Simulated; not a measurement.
## Structures of RbTe: which is lowest?

Plane-wave DFT with scalar-relativistic PAW potentials, cutoff 420 eV, Γ-centred meshes chosen by cell and gap, Gaussian smearing with energies taken to zero width. Every cell was relaxed (cell and atoms) in a run of its own, within the symmetry of its start. Functional: PBE.

Relaxed structures (starts from databases or built by putting these elements on another compound's sites):
A. Pm-3m, 2 atoms in the computed cell, a = 4.363 Å; sites (symmetry × multiplicity) Rb m-3m × 1, Te m-3m × 1; start: built
B. R-3m, 2 atoms in the computed cell, a = 4.190 Å, c = 16.609 Å; sites (symmetry × multiplicity) Rb -3m × 3, Te -3m × 3; start: built
C. Pbam, 8 atoms in the computed cell, a = 5.973 Å, b = 11.277 Å, c = 4.946 Å; sites (symmetry × multiplicity) Rb ..m × 4, Te ..m × 4; start: database

Task: Rank them by energy. Could pressure change the order?

Result:
```csv
structure,group,E − E(lowest) (meV/atom),V (Å³/atom),gap on mesh (eV)
C,Pbam,0.0,41.64,0.85
A,Pm-3m,274,41.54,0.00
B,R-3m,338,42.09,0.00
```

C is lowest, 274 meV/atom under A. The two lowest differ in volume by under 3 %, too little for a first-order estimate of what pressure does to that pair (other pairs aren't weighed here); with rigid cells even 3 % in favour of the higher one would need about 35 GPa. Other structures may lie lower than all of these, and vibrations aren't counted.

Spin-orbit coupling is left out, which matters for the bands of heavy elements.

Cost: 3 timed runs behind this (PBE cell relaxation; inputs of 2 to 8 atoms) needed 64 s to 4.4 min of wall time each, on 1 to 4 threads of Arm Neoverse V1 (where recorded). Launch command of the longest: `dft run input.yaml --threads 1 --pin off --max-ram 2560MiB --backend cpu --events-out ev --progress --plain --runs-dir out`. Some hosts were shared with other jobs. The program was a development build.
